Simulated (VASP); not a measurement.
# ZnSe, self-consistent run: which settings are enough?

ZnSe, Imm2 (no. 44), 2 atoms in the cell. LDA; PAW potentials Se, Zn (LDA set). VASP 6.6.1. The cell is changed on purpose: last atom moved by 0.08 Å along z, cell strained by +1.0% along z.

Wanted: energy within 2 meV/atom; forces within 0.01 eV/Å.

What the run is for: forces.

Caution: the series after EDIFF ran at its loose choice, so their scatter is partly unfinished convergence.

POSCAR:
```
ZnSe
1.0
    0.0000000000      2.8338000000      2.8621380000
    2.8338000000      0.0000000000      2.8621380000
    2.8338000000      2.8338000000      0.0000000000
Se Zn
1 1
Direct
    0.7500000000      0.7500000000      0.7500000000
    0.0141153200      0.0141153200     -0.0141153200
```

The series start from Plane-wave cutoff (eV): 360; k-point mesh: 7 × 7 × 7; Precision mode (PREC): Accurate; Electronic threshold (eV): 1e-6; Bands in all (NBANDS): 19; Electronic algorithm: ALGO=Normal; Delay and inner steps: defaults; Density mixing: defaults. Each series keeps the choices made before it, and each single choice may use up half of a tolerance.

## Plane-wave cutoff (eV)

| Plane-wave cutoff (eV) | Energy less reference (meV/atom) | Forces, largest deviation (eV/Å) | SCF iterations | Time (s) |
|---|---|---|---|---|
| 220 | 77.1 | 0.001 | 12 | 8.6 |
| 280 | 2.1 | 0.001 | 12 | 11 |
| 320 | 0.2 | 0.000 | 12 | 12 |
| 360 | 0.6 | 0.002 | 12 | 26 |
| 410 | 0.4 | 0.002 | 12 | 26 |
| 480 | 0.1 | 0.001 | 12 | 36 |
| 580 | 0.0 | 0.000 | 12 | 30 |
| 720 (reference) | 0.0 | 0.000 | 12 | 51 |

Chosen: 320, the loosest value from which every tighter one stays within half of the tolerance.

## k-point mesh

| k-point mesh | Energy less reference (meV/atom) | Forces, largest deviation (eV/Å) | SCF iterations | Time (s) |
|---|---|---|---|---|
| 2 × 2 × 2 | 770.4 | 0.008 | 12 | 1.9 |
| 3 × 3 × 3 | 150.2 | 0.003 | 11 | 2.3 |
| 4 × 4 × 4 | 37.1 | 0.001 | 12 | 3.9 |
| 6 × 6 × 6 | 3.5 | 0.000 | 12 | 8.8 |
| 7 × 7 × 7 | 1.3 | 0.000 | 12 | 12 |
| 8 × 8 × 8 | 0.5 | 0.000 | 12 | 16 |
| 11 × 11 × 11 | 0.0 | 0.000 | 12 | 35 |
| 13 × 13 × 13 (reference) | 0.0 | 0.000 | 12 | 56 |

Chosen: 8 × 8 × 8.

## Precision mode (PREC)

| Precision mode (PREC) | Energy less reference (meV/atom) | Forces, largest deviation (eV/Å) | SCF iterations | Time (s) |
|---|---|---|---|---|
| SingleN | 0.7 | 0.100 | 12 | 13 |
| Normal | 0.1 | 0.001 | 12 | 13 |
| Accurate (reference) | 0.0 | 0.000 | 12 | 16 |

Chosen: Normal.

## Electronic threshold (eV)

| Electronic threshold (eV) | Energy less reference (meV/atom) | Forces, largest deviation (eV/Å) | SCF iterations | Time (s) |
|---|---|---|---|---|
| 0.001 | 0.0 | 0.000 | 9 | 9.1 |
| 0.0001 | 0.0 | 0.001 | 10 | 10 |
| 1e-5 | 0.0 | 0.000 | 11 | 12 |
| 1e-6 | 0.0 | 0.000 | 12 | 13 |
| 1e-7 | 0.0 | 0.000 | 13 | 13 |
| 1e-8 (reference) | 0.0 | 0.000 | 14 | 14 |

Chosen: 0.001.

## Bands in all (NBANDS)

| Bands in all (NBANDS) | Energy less reference (meV/atom) | Forces, largest deviation (eV/Å) | SCF iterations | Time (s) |
|---|---|---|---|---|
| 10 | 0.0 | 0.001 | 9 | 5.5 |
| 11 | 0.0 | 0.000 | 9 | 5.9 |
| 13 | 0.0 | 0.001 | 9 | 6.8 |
| 15 | 0.0 | 0.000 | 9 | 7.8 |
| 19 | 0.0 | 0.001 | 9 | 9.1 |
| 29 (reference) | 0.0 | 0.000 | 9 | 14 |

Chosen: 10.

## Electronic algorithm

| Electronic algorithm | Energy less reference (meV/atom) | Forces, largest deviation (eV/Å) | SCF iterations | Time (s) |
|---|---|---|---|---|
| ALGO=Normal | 0.0 | 0.000 | 9 | 5.5 |
| ALGO=Fast | 0.0 | 0.003 | 10 | 6.0 |
| ALGO=VeryFast | 0.0 | 0.001 | 16 | 7.8 |
| ALGO=All ISEARCH=1 | 0.1 | 0.002 | 11 | 6.4 |
| ALGO=All ISEARCH=0 | 0.1 | 0.002 | 11 | 6.4 |
| ALGO=Damped TIME=0.4 | 0.2 | 0.002 | 14 | 7.4 |
| ALGO=Damped TIME=0.1 | 0.6 | 0.004 | 21 | 10 |

Chosen: ALGO=Normal; no other choice that stays within half of the tolerance saves 30 % of the time.

## Delay and inner steps

| Delay and inner steps | Energy less reference (meV/atom) | Forces, largest deviation (eV/Å) | SCF iterations | Time (s) |
|---|---|---|---|---|
| defaults | 0.0 | 0.000 | 9 | 5.5 |
| NELMDL=-2 | 0.0 | 0.000 | 8 | 5.3 |
| NELMDL=-8 | 0.0 | 0.000 | 12 | 6.4 |
| NELMDL=-12 | 0.0 | 0.000 | 16 | 7.5 |
| NRMM=2 | 0.0 | 0.000 | 10 | 5.6 |
| NRMM=6 | 0.0 | 0.000 | 9 | 5.4 |
| WEIMIN=0.001 | 0.0 | 0.000 | 9 | 5.4 |

Chosen: defaults.

## Density mixing

| Density mixing | Energy less reference (meV/atom) | Forces, largest deviation (eV/Å) | SCF iterations | Time (s) |
|---|---|---|---|---|
| defaults | 0.0 | 0.000 | 9 | 5.5 |
| BMIX=0.0001 | 0.0 | 0.001 | 9 | 5.5 |
| INIMIX=0 | 0.0 | 0.001 | 9 | 5.3 |
| AMIN=0.01 | 0.0 | 0.000 | 9 | 5.3 |
| AMIX=0.1 | 0.0 | 0.001 | 11 | 6.9 |
| MAXMIX=-10 | 0.0 | 0.000 | 9 | 5.5 |
| AMIX=0.8 | 0.0 | 0.001 | 10 | 6.0 |

Chosen: defaults.

## All choices together

| Input | Energy less reference (meV/atom) | Forces, largest deviation (eV/Å) | Time (s) |
|---|---|---|---|
| the program's defaults (naive) | 39.8 | 0.003 | 1.3 |
| chosen settings | 0.8 | 0.001 | 5.5 |
| reference settings throughout | 0.0 | 0.000 | 441 |

The tolerance is met.

Values of the reference run: Forces: 0, 0, 0.4123, 0, 0, -0.4123 eV/Å.

## The input

INCAR:
```
GGA = CA
ISMEAR = 0
SIGMA = 0.03
LWAVE = F
LCHARG = F
ISIF = 2
PREC = Normal
LASPH = T
LREAL = F
ALGO = Normal
EDIFF = 0.001
NELM = 120
GGA_COMPAT = F
ENCUT = 320
EFERMI = MIDGAP
NBANDS = 10
```

KPOINTS:
```
Automatic mesh
0
Gamma
  8 8 8
  0 0 0
```

Commands:
```
cat potpaw_LDA.64/Se/POTCAR potpaw_LDA.64/Zn/POTCAR > POTCAR
mpirun -np 1 vasp_std > vasp.out
```

The chosen input took VASP 6.6.1 5.5 s on 1 core (Intel Xeon Platinum 8375C @ 2.90GHz (Ice Lake)), a shared host.

## An input that fails: too few electronic steps

The electronic loop stops at its limit of 5 steps.

Changes against the starting input:
```
- NELM = 120
+ NELM = 5
```
